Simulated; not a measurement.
## LuN under changes of volume

One of the cells (13.532 Å³/atom); the others are scaled copies at fixed shape and fractional positions:

```
CELL_PARAMETERS angstrom
0.00000 2.38300 2.38300
2.38300 0.00000 2.38300
2.38300 2.38300 0.00000
ATOMIC_POSITIONS crystal
Lu 0.00000 0.00000 0.00000
N 0.50000 0.50000 0.50000
```

| Item | Value |
| --- | --- |
| Program | unnamed code |
| Functional | PBE0 |
| Potentials or basis | built-in PAW |
| Cutoff | 420 eV (not typed: the program's choice for these potentials) |
| k mesh | 6 × 6 × 6 |
| Occupations | fermi-dirac, width 0.05 eV |
| Spin | no spin polarisation |

```tsv
volume (Å³/atom)	energy over the lowest point (meV/atom)	pressure (GPa)	gap on the mesh (eV)
12.720	26.84	12.0	1.33
12.991	?	?	?
13.262	1.88	3.0	1.49
13.532	0.00	-0.8	1.56
13.803	4.44	-4.3	1.63
14.074	14.20	-7.4	1.69
14.344	29.11	-10.2	1.74
```

What does the run at 12.991 Å³/atom give?

Energy over the lowest point 10.50 meV/atom; pressure 7.3 GPa; gap on the mesh 1.42 eV.

Worked out: A Birch-Murnaghan fit of order 3 (a polynomial in V^(-2/3)) to the other rows has its minimum at 13.47 Å³/atom with B0 = V·E''(V) = 185 GPa and B' = 4.2. It gives 10.55 meV/atom at 12.991 Å³/atom, against the run's 10.50, and -dE/dV = 7.3 GPa, against 7.3. A parabola through the other rows of the gap, of slope 3.88 eV per unit of ln V there, gives 1.41 eV, against the run's 1.42.

Energies are extrapolated to zero smearing.

Caveats: spin-orbit coupling is left out, which moves the levels of the heavy elements; the PAW data sets come from PBE, with cores solved anew for the run's functional, which leaves a small shift of forces and pressure; the thresholds are loose for stress.

A mesh can miss the band edges.

Run times: 7 timed runs behind this (PBE0 single point; inputs of 2 atoms) needed 21 to 22 s of wall time each (median 22 s), on 2 threads of Arm Neoverse V1. Launch command: `dft run input.yaml --threads 2 --pin off --max-ram 5632MiB --backend cpu --events-out ev --progress --plain --runs-dir out`. The hosts were shared with other jobs. The program was a development build.
